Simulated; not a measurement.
Crystal: VO2.

```
CELL_PARAMETERS angstrom
4.47875 0.00000 0.00000
0.00000 4.52951 0.00000
0.00000 0.00000 3.03751
ATOMIC_POSITIONS crystal
V 0.50000 0.50000 0.00000
V 0.00000 0.00000 0.50000
O 0.79027 0.19167 0.00000
O 0.20973 0.80833 0.00000
O 0.70973 0.69167 0.50000
O 0.29027 0.30833 0.50000
```

The cell is a database's computed one.

* Program: an electronic-structure code
* Task: relaxation of cell and atoms
* Functional: PBEsol
* Dispersion: D4
* Potentials or basis: built-in PAW
* Cutoff: 420 eV (not typed: the program's choice for these potentials)
* k mesh: 6 × 6 × 9
* Occupations: fermi-dirac, width 0.05 eV
* Spin: collinear spin, ferromagnetic start
* Starting moments: [2.0, 2.0, 0.0, 0.0, 0.0, 0.0] μB

At the start: volume 10.27 Å³/atom.

Q: Where does the relaxation end?

A: It ends after 9 steps and the volume is 9.52 Å³/atom (-7.3 %); space group P4_2/mnm (No. 136, to 0.05 Å); moment 1.95 μB per cell.

Step by step:
```
step  energy change (eV)  largest force (eV/Å)  volume (Å³)
   1              0.0000                0.3196        61.62
   2             -0.4262                0.5060        58.70
   3             -0.5298                0.1013        56.44
   4             -0.5403                0.0129        57.10
   5             -0.5398                0.0067        57.22
   6             -0.5401                0.0005        57.20
   7             -0.5286                0.0003        57.20
   8             -0.5293                0.0020        57.11
   9             -0.5288                0.0019        57.11
```

Final structure:
```cif
data_structure
_symmetry_space_group_name_H-M 'P 1'
_symmetry_Int_Tables_number 1
_cell_length_a 4.5205
_cell_length_b 4.5215
_cell_length_c 2.7942
_cell_angle_alpha 90.000
_cell_angle_beta 90.000
_cell_angle_gamma 90.000
_cell_volume 57.11
loop_
_atom_site_label
_atom_site_type_symbol
_atom_site_fract_x
_atom_site_fract_y
_atom_site_fract_z
_atom_site_occupancy
V1 V 0.50000 0.50000 0.00000 1
V2 V 0.00000 0.00000 0.50000 1
O1 O 0.79868 0.20116 0.00000 1
O2 O 0.20132 0.79884 0.00000 1
O3 O 0.70132 0.70116 0.50000 1
O4 O 0.29868 0.29884 0.50000 1
```

Caveat: the plane-wave basis is chosen anew once the cell has moved, so the energies of steps on either side of that aren't comparable; the pressure holds a Pulay correction of +0.9 GPa for the finite cutoff; the PAW data sets come from PBE, with cores solved anew for the run's functional, which leaves a small shift of forces and pressure.

Run time: the PBEsol+D4 cell relaxation behind this (6 atoms in its input) took 62 s of wall time on 2 threads of Intel Xeon Platinum 8488C (Sapphire Rapids), with a peak memory of 0.59 GiB. Launch command: `dft run input.yaml --threads 2 --pin off --max-ram 5632MiB --backend cpu --events-out ev --progress --plain --runs-dir out`. The host was shared, so the time is rough. The program was a development build.
